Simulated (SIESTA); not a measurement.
Fitting the PBEsol energy curve of CsCaF3

```cif
data_structure
_symmetry_space_group_name_H-M 'Pm-3m'
_symmetry_Int_Tables_number 221
_cell_length_a 4.5205
_cell_length_b 4.5205
_cell_length_c 4.5205
_cell_angle_alpha 90.000
_cell_angle_beta 90.000
_cell_angle_gamma 90.000
_cell_volume 92.38
loop_
_atom_site_label
_atom_site_type_symbol
_atom_site_symmetry_multiplicity
_atom_site_Wyckoff_symbol
_atom_site_fract_x
_atom_site_fract_y
_atom_site_fract_z
_atom_site_occupancy
Cs1 Cs 1 a 0.00000 0.00000 0.00000 1
Ca1 Ca 1 b 0.50000 0.50000 0.50000 1
F1 F 3 c 0.50000 0.50000 0.00000 1
```

The cell comes from a database or a generator and needn't be the stable form of this composition.

The cell was scaled at fixed shape and fractions and run with SIESTA, files PseudoDojo sr-pbesol-0.4.1-standard, DZP (energy shift 0.003 Ry; two zetas on semicore shells; d shell added on Cs, Ca); PBEsol, k mesh 4 × 4 × 4 on the cell of 5 atoms, fermi-dirac occupations of 0.05 eV, no spin polarisation, no spin-orbit coupling. Energies are those that the program minimises, any entropy of the smearing included.

| V (Å³/atom) | energy over the lowest row (meV/atom) |
| --- | --- |
| 17.3671 | 5.063 |
| 17.7366 | 1.108 |
| 18.1061 | 0.000 |
| 18.4756 | ? |
| 18.8451 | 5.531 |
| 19.2146 | 11.407 |
| 19.5841 | 19.172 |

Problem. Fit the third-order Birch-Murnaghan form, give V0, B0 and B′, and predict the energy left open.

Solution. With y = (V0/V)^(2/3), E = E0 + (9 V0 B0/16) [(y - 1)³ B′ + (y - 1)² (6 - 4y)]. Least squares through the rows shown give V0 = 18.0609 Å³/atom, E0 = 0.018 meV, B0 = 56.17 GPa (1 eV/Å³ = 160.218 GPa) and B′ = 5.01, with a largest miss of 0.038 meV. At V = 18.4756 the form with these constants gives 1.613 meV; the run gave 1.616 meV an atom.

The PBEsol equation of state behind this (5 atoms in its input) needed 7.9 min (wall time) on one thread of Intel Xeon 6975P-C (Granite Rapids). The host was shared with other jobs, which can slow a run.
